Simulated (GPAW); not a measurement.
# ZrRu (Pm-3m) in GPAW: reference runs

Reference runs on ZrRu: the cell as given and a disturbed copy.

Everything below comes from runs of GPAW 26.7.0. Logs are shortened: lines on timing, memory, paths and dates and some standing lists are left out, and cuts for length are marked. The log counts tension as positive stress, the text compression.

### Step 1. The structure

It takes space group Pm-3m (No. 221, cubic). The conventional cell has a = 3.253 Å, b = 3.253 Å, c = 3.253 Å, α = 90.00°, β = 90.00°, γ = 90.00°. Ru (site symmetry m-3m) is surrounded by 8 Zr at 2.82 Å. Zr (site symmetry m-3m) has 8 Ru at 2.82 Å as nearest neighbours.

### Step 2. Single point, PBE

Input file run.py:

```python
from ase import Atoms
from ase.dft.bandgap import bandgap
from ase.io import write
from ase.units import GPa
from gpaw import GPAW, PW

atoms = Atoms(['Ru', 'Zr'],
              cell=[[3.253, 0.0, 0.0],
                    [0.0, 3.253, 0.0],
                    [0.0, 0.0, 3.253]],
              scaled_positions=[[0.0, 0.0, 0.0],
                                [0.5, 0.5, 0.5]],
              pbc=True)

calc = GPAW(mode=PW(600),
            xc='PBE',
            kpts={'size': (8, 8, 8), 'gamma': True},
            occupations={'name': 'fermi-dirac', 'width': 0.05},
            nbands=27,
            convergence={'density': 1e-05, 'energy': 1e-05},
            maxiter=150,
            txt='gpaw.txt')
atoms.calc = calc
energy = atoms.get_potential_energy()
forces = atoms.get_forces()
stress = atoms.get_stress()
calc.write('gs.gpw')
write('result.traj', atoms)
print(f'Energy: {energy:.6f} eV')
print('Forces (eV/A):')
print(forces.round(4))
print('Stress (GPa):', (stress / GPa).round(3))
print('Fermi level:', round(calc.get_fermi_level(), 4), 'eV')
print(f'Gap: {bandgap(calc)[0]:.4f} eV, direct: {bandgap(calc, direct=True)[0]:.4f} eV')
```

Potentials or basis: GPAW PAW data sets (gpaw-data 1.2.1), pw.

Launch:

```bash
$ OMP_NUM_THREADS=1 python run.py
```

gpaw.txt:

```text
__  _  _
 | _ |_)|_||  |
 |__||  | ||/\| - 26.7.0

Input parameters:
  mode=PW(ecut=600.0),
  convergence={'density': 1e-05, 'energy': 1e-05},
  kpts=MonkhorstPack(size=(8, 8, 8), gamma=True),
  maxiter=150,
  nbands=27,
  occupations=Occupations(name='fermi-dirac', width=0.05),
  xc=XC(name='PBE')

Diagonalizing LCAO Hamiltonian
Converting LCAO to pw mode
   .-------.
  /|       |
 * |       |
 | |  Zr   |
 | .-------.
 |/       /
 Ru------*

Atoms  # Å, Bohr magnetons
|   | symbol |        x |        y |        z |    initial magnetic moments |
|---|--------|----------|----------|----------|-----------------------------|
| 0 |     Ru | 0.000000 | 0.000000 | 0.000000 | ( 0.0000,  0.0000,  0.0000) |
| 1 |     Zr | 1.626500 | 1.626500 | 1.626500 | ( 0.0000,  0.0000,  0.0000) |

Unit cell  # Å
| periodic |        x |        y |        z |  lengths |    angles |
|----------|----------|----------|----------|----------|-----------|
|      yes | 3.253000 | 0.000000 | 0.000000 | 3.253000 | 90.000000 |
|      yes | 0.000000 | 3.253000 | 0.000000 | 3.253000 | 90.000000 |
|      yes | 0.000000 | 0.000000 | 3.253000 | 3.253000 | 90.000000 |

Number of symmetries: 48
Symmetry operations  # r_c * U_cc + t_c -> r_c
|    | kind |            matrix            |
|----|------|------------------------------|
|  0 |  E   |  1, 0, 0,  0, 1, 0,  0, 0, 1 |
|  1 |  σ   |  1, 0, 0,  0, 1, 0,  0, 0,-1 |
|  2 |  σ   |  1, 0, 0,  0, 0, 1,  0, 1, 0 |
|  3 |  C4  |  1, 0, 0,  0, 0, 1,  0,-1, 0 |
|  4 |  C4  |  1, 0, 0,  0, 0,-1,  0, 1, 0 |
|  5 |  σ   |  1, 0, 0,  0, 0,-1,  0,-1, 0 |
|  6 |  σ   |  1, 0, 0,  0,-1, 0,  0, 0, 1 |
|  7 |  C2  |  1, 0, 0,  0,-1, 0,  0, 0,-1 |
|  8 |  σ   |  0, 1, 0,  1, 0, 0,  0, 0, 1 |
|  9 |  C2  |  0, 1, 0,  1, 0, 0,  0, 0,-1 |
| 10 |  C3  |  0, 1, 0,  0, 0, 1,  1, 0, 0 |
| 11 |  S6  |  0, 1, 0,  0, 0, 1, -1, 0, 0 |
| 12 |  S6  |  0, 1, 0,  0, 0,-1,  1, 0, 0 |
| 13 |  C3  |  0, 1, 0,  0, 0,-1, -1, 0, 0 |
| 14 |  C4  |  0, 1, 0, -1, 0, 0,  0, 0, 1 |
| 15 |  S4  |  0, 1, 0, -1, 0, 0,  0, 0,-1 |
| 16 |  C3  |  0, 0, 1,  1, 0, 0,  0, 1, 0 |
| 17 |  S6  |  0, 0, 1,  1, 0, 0,  0,-1, 0 |
| 18 |  σ   |  0, 0, 1,  0, 1, 0,  1, 0, 0 |
| 19 |  C4  |  0, 0, 1,  0, 1, 0, -1, 0, 0 |
| 20 |  C2  |  0, 0, 1,  0,-1, 0,  1, 0, 0 |
| 21 |  S4  |  0, 0, 1,  0,-1, 0, -1, 0, 0 |
| 22 |  S6  |  0, 0, 1, -1, 0, 0,  0, 1, 0 |
| 23 |  C3  |  0, 0, 1, -1, 0, 0,  0,-1, 0 |
| 24 |  S6  |  0, 0,-1,  1, 0, 0,  0, 1, 0 |
| 25 |  C3  |  0, 0,-1,  1, 0, 0,  0,-1, 0 |
| 26 |  C4  |  0, 0,-1,  0, 1, 0,  1, 0, 0 |
| 27 |  σ   |  0, 0,-1,  0, 1, 0, -1, 0, 0 |
| 28 |  S4  |  0, 0,-1,  0,-1, 0,  1, 0, 0 |
| 29 |  C2  |  0, 0,-1,  0,-1, 0, -1, 0, 0 |
| 30 |  C3  |  0, 0,-1, -1, 0, 0,  0, 1, 0 |
| 31 |  S6  |  0, 0,-1, -1, 0, 0,  0,-1, 0 |
| 32 |  C4  |  0,-1, 0,  1, 0, 0,  0, 0, 1 |
| 33 |  S4  |  0,-1, 0,  1, 0, 0,  0, 0,-1 |
| 34 |  S6  |  0,-1, 0,  0, 0, 1,  1, 0, 0 |
| 35 |  C3  |  0,-1, 0,  0, 0, 1, -1, 0, 0 |
| 36 |  C3  |  0,-1, 0,  0, 0,-1,  1, 0, 0 |
| 37 |  S6  |  0,-1, 0,  0, 0,-1, -1, 0, 0 |
| 38 |  σ   |  0,-1, 0, -1, 0, 0,  0, 0, 1 |
| 39 |  C2  |  0,-1, 0, -1, 0, 0,  0, 0,-1 |
| 40 |  σ   | -1, 0, 0,  0, 1, 0,  0, 0, 1 |
| 41 |  C2  | -1, 0, 0,  0, 1, 0,  0, 0,-1 |
| 42 |  C2  | -1, 0, 0,  0, 0, 1,  0, 1, 0 |
| 43 |  S4  | -1, 0, 0,  0, 0, 1,  0,-1, 0 |
| 44 |  S4  | -1, 0, 0,  0, 0,-1,  0, 1, 0 |
| 45 |  C2  | -1, 0, 0,  0, 0,-1,  0,-1, 0 |
| 46 |  C2  | -1, 0, 0,  0,-1, 0,  0, 0, 1 |
| 47 |  i   | -1, 0, 0,  0,-1, 0,  0, 0,-1 |

BZ-sampling:
  Number of BZ points: 512
  Number of IBZ points: 35

  Monkhorst-Pack size: [8, 8, 8]
  Monkhorst-Pack shift: [0.0625, 0.0625, 0.0625]

K-points  # in reciprocal-cell coordinates
|     |                                coordinates |     weight |
|-----|--------------------------------------------|------------|
|   0 | (  0.00000000,   0.00000000,   0.00000000) | 0.00195312 |
|   1 | (  0.12500000,   0.00000000,   0.00000000) | 0.01171875 |
|   2 | (  0.12500000,   0.12500000,   0.00000000) | 0.02343750 |
|   3 | (  0.12500000,   0.12500000,   0.12500000) | 0.01562500 |
|   4 | (  0.25000000,   0.00000000,   0.00000000) | 0.01171875 |
|   5 | (  0.25000000,   0.12500000,   0.00000000) | 0.04687500 |
|   6 | (  0.25000000,   0.12500000,   0.12500000) | 0.04687500 |
|   7 | (  0.25000000,   0.25000000,   0.00000000) | 0.02343750 |
|   8 | (  0.25000000,   0.25000000,   0.12500000) | 0.04687500 |
|   9 | (  0.25000000,   0.25000000,   0.25000000) | 0.01562500 |
| ... |                                            |            |
|  34 | (  0.50000000,   0.50000000,   0.50000000) | 0.00195312 |

Plane wave coefficients: 1189
Cutoff: 600.0 eV

Spin-components: 1 (collinear spins)
Bands:           27
Projectors:      12
Spin-degeneracy: 2
Datatype:        complex128

Density:
  Valence electrons: 28.0
  Components: 1
  Grid points: [20 20 20]
  Charge: 0.0  # |e|

Potential:
  Grid points: [20 20 20]

species:
  Ru:
    name:    Ruthenium
    Z:       44.0
    valence: 16
    core:    28
    charge:  0.0  # [|e|]
    compensation charges:
      type: gauss
      rc: 0.39  # [Å]
      lmax: 2
    cutoffs:
      filter: 2.16  # [Å]
      core: 1.30  # [Å]
    projectors
    | kind |    occ | energy [eV] | rcut [Å] |
    |------|--------|-------------|----------|
    |   4s |  2.000 |     -76.316 |    1.281 |
    |   5s |  1.000 |      -4.236 |    1.281 |
    |   4p |  6.000 |     -46.423 |    1.286 |
    |   5p |  0.000 |      -0.913 |    1.286 |
    |   4d |  7.000 |      -5.203 |    1.254 |
    |    d |        |      22.008 |    1.254 |

    Using partial waves for Ru as LCAO basis

  Zr:
    name:    Zirconium
    Z:       40.0
    valence: 12
    core:    28
    charge:  0.0  # [|e|]
    compensation charges:
      type: gauss
      rc: 0.40  # [Å]
      lmax: 2
    cutoffs:
      filter: 2.39  # [Å]
      core: 1.59  # [Å]
    projectors
    | kind |    occ | energy [eV] | rcut [Å] |
    |------|--------|-------------|----------|
    |   4s |  2.000 |     -54.478 |    1.323 |
    |   5s |  2.000 |      -4.438 |    1.323 |
    |   4p |  6.000 |     -32.467 |    1.334 |
    |   5p |  0.000 |      -1.470 |    1.334 |
    |   4d |  2.000 |      -3.600 |    1.244 |
    |    d |        |      23.611 |    1.244 |

    Using partial waves for Zr as LCAO basis

Reference energy: -221138.696218  # eV

eigensolver:
  PPCG
  Converge bands: occupied
  niter=2

density mixing:
  MSR1-Mixer
  Pratt-step length: 0.05
  Maximum mixing coefficient: 0.75
  Old densities: 10
  SVD Regularization: 0.005
  Good broyden scale: 1.0
  Trust region scale: 1.0
  Backstep threshold: 4.0
  History deletion threshold: 6.0
  Fourier metric: weight=20.0, sigma=0.015

occupation numbers:
  Fermi-Dirac:
    width: 0.0500  # eV

poisson solver:
  ecut: 4800.0  # eV

xc functional:
  name: PBE with 2 nearest neighbor stencil

convergence criteria:
- Maximum integral of absolute [dens]ity change: 1e-05 electrons / valence electron
- Maximum [total energy] change in last 3 cyles: 1e-05 eV / valence electron
- Maximum integral of absolute [eigenst]ate change: 4e-08 eV^2 / valence electron
maximum number of iterations: 150

SCF iterations
|iter     | |      energy | eigst |  dens |
|---------|-|-------------|-------|-------|
|iter:   1| |  -19.480540 | +0.24 |       |
|iter:   2| |  -18.940175 | -2.16 | -1.06 |
|iter:   3| |  -18.284607 | -1.99 | -1.16 |
|iter:   4| |  -18.183558 | -2.41 | -1.51 |
|iter:   5| |  -18.171119 | -3.04 | -1.81 |
|iter:   6| |  -18.173599 | -3.70 | -2.23 |
|iter:   7| |  -18.172690 | -4.83 | -2.57 |
|iter:   8| |  -18.172680 | -6.64 | -3.57 |
|iter:   9| |  -18.172680c| -7.75c| -4.28 |
|iter:  10| |  -18.172680c| -8.60c| -5.29c|

Converged in 10 steps
Energy contributions relative to reference atoms: (reference = -221138.696218)

Energy contributions:
  Kinetic:           2.671794
  Coulomb:          -6.747384
  Zero:              0.139413
  External:          0.000000
  Xc:              -14.232715
  Entropy:          -0.007574
  Spinorbit:         0.000000
  ----------------------------
  Free energy:     -18.176467
  Extrapolated:    -18.172680

dipole moment: (-11.317489, -11.317489, -11.317489)  # |e|*Ang

Fermi level: 11.884
Eigenvalues  # (at kpt = [0.000, 0.000, 0.000])
| band index |      eig [eV] | occ [0-2] |
|------------|---------------|-----------|
|          0 |       -60.726 |     2.000 |
|        ... |               |           |
|          6 |       -14.897 |     2.000 |
|          7 |       -14.897 |     2.000 |
|          8 |         5.095 |     2.000 |
|          9 |         7.024 |     2.000 |
|         10 |         7.024 |     2.000 |
|         11 |        10.207 |     2.000 |
[... 8 lines left out ...]
|         20 |        20.334 |     0.000 |
|         21 |        20.334 |     0.000 |
|        ... |               |           |
|         26 |        30.749 |     0.000 |

No gap
No difference between direct/indirect transitions

Forces  # eV/Ang
|       x |       y |       z |
|---------|---------|---------|
| 0.00000 | 0.00000 | 0.00000 |  # Ru   0
| 0.00000 | 0.00000 | 0.00000 |  # Zr   1

Stress tensor  # eV/Ang^3
|         x |         y |         z |
|-----------|-----------|-----------|
| -0.012473 |  0.000000 |  0.000000 |
|  0.000000 | -0.012473 |  0.000000 |
|  0.000000 |  0.000000 | -0.012473 |

# Writing to gs.gpw (mode='')
```

Wall time 20 s (1 thread of Arm Neoverse V1, shared host); peak memory 0.16 GiB.

What came out:

```
Free energy            : -18.1765 eV
Pressure               : 2.0 GPa
Band gap on the k mesh : none (metal or under the smearing width)
```

### Step 3. Single point, PBE (atoms moved at random, drawn with an rms of 0.05 Å)

Edit run.py of step 2 so:

```diff
@@ -10,4 +10,4 @@
                     [0.0, 0.0, 3.253]],
-              scaled_positions=[[0.0, 0.0, 0.0],
-                                [0.5, 0.5, 0.5]],
+              scaled_positions=[[-0.005913, 0.006535, -0.013441],
+                                [0.49729, 0.506432, 0.505791]],
               pbc=True)
```

Potentials or basis: GPAW PAW data sets (gpaw-data 1.2.1), pw.

Launch:

```bash
$ OMP_NUM_THREADS=1 python run.py
```

Wall time 2.2 min (1 thread of Arm Neoverse V1, shared host); peak memory 0.33 GiB.

The run converged. Its results:

```
Free energy            : -18.1635 eV
Pressure               : 2.2 GPa
Largest force          : 0.408 eV/Å
Band gap on the k mesh : none (metal or under the smearing width)
```

Forces on the atoms (eV/Å):
```
Ru   0.067 -0.002  0.402
Zr  -0.067  0.002 -0.402
```

Levels at points of the mesh, in eV from the Fermi level:
```csv
k point,band 12,band 13,band 14,band 15,band 16,band 17
"(0.00, 0.00, 0.00)",-1.70,-1.68,-1.68,1.66,1.70,4.74
"(0.00, 0.00, 0.50)",-1.75,-1.74,-1.12,-1.00,1.02,1.02
"(0.00, 0.50, 0.00)",-1.86,-1.76,-1.03,-1.01,1.04,1.05
"(0.00, 0.50, 0.50)",-3.16,-0.06,0.53,1.51,1.57,2.40
"(0.50, 0.00, 0.00)",-1.86,-1.76,-1.04,-1.00,1.04,1.05
"(0.50, 0.00, 0.50)",-3.16,-0.06,0.53,1.51,1.56,2.40
"(0.50, 0.50, 0.00)",-3.14,-0.06,0.53,1.54,1.54,2.34
"(0.50, 0.50, 0.50)",-1.97,-1.97,-1.97,0.01,0.01,5.14
```
